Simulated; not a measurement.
A sublattice moved along a line in YAu

Theory: DFT r2SCAN, scalar-relativistic, plane waves, PAW. Settings: plane waves to 500 eV, k-mesh 14×14×14 (Γ-centred), Gaussian smearing 0.15 eV. Spin–orbit coupling is left out, which can shift energies with elements as heavy as these. No spin polarisation. Energies are free energies at this smearing, counted from the undisturbed cell; pressure is positive in compression.

Zero of the scan (as given, not relaxed at this level; it stands at 2.3 GPa, and it needn't be the usual structure):

```
Y Au
1.0
     3.55900    0.00000    0.00000
     0.00000    3.55900    0.00000
     0.00000    0.00000    3.55900
Y Au
1 1
Direct
  0.50000 0.50000 0.50000
  0.00000 0.00000 0.00000
```

Every Au atom is moved by x along the Cartesian unit vector (-0.577, -0.577, -0.577); the cell and all other atoms stay fixed. The cell is metallic on the mesh throughout.

```csv
x (Å),ΔE (meV/cell),force along x on the moved atoms (eV/Å),pressure (GPa)
-0.1000,12.9,0.26,2.5
-0.0500,3.2,0.13,2.3
0.0000,0.0,0.00,2.3
0.0125,0.2,-0.03,2.3
0.0250,0.8,-0.06,2.3
0.0375,?,-0.10,?
0.0625,5.0,-0.16,2.4
0.0750,7.2,?,?
0.0875,9.9,-0.23,2.5
```

By symmetry 0.1000 repeats -0.1000, -0.0750 repeats 0.0750, 0.0500 repeats -0.0500, -0.0250 repeats 0.0250 in energy, with the opposite slope along the path.

Q: Give the withheld values.

A: ΔE (meV/cell) at x (Å) = 0.0375: 1.8; pressure (GPa) at x (Å) = 0.0375: 2.3; force along x on the moved atoms (eV/Å) at x (Å) = 0.0750: -0.19; pressure (GPa) at x (Å) = 0.0750: 2.4.

Cost: 9 of the runs behind this (r2SCAN single point; inputs of 2 atoms) took 14 to 52 s of wall time each (median 42 s), on one thread of Arm Neoverse V2. Launch command: `dft run input.yaml --threads 1 --pin off --max-ram 2560MiB --backend cpu --events-out ev --progress --plain --runs-dir out`. The hosts were shared with other jobs. The program was a development build.
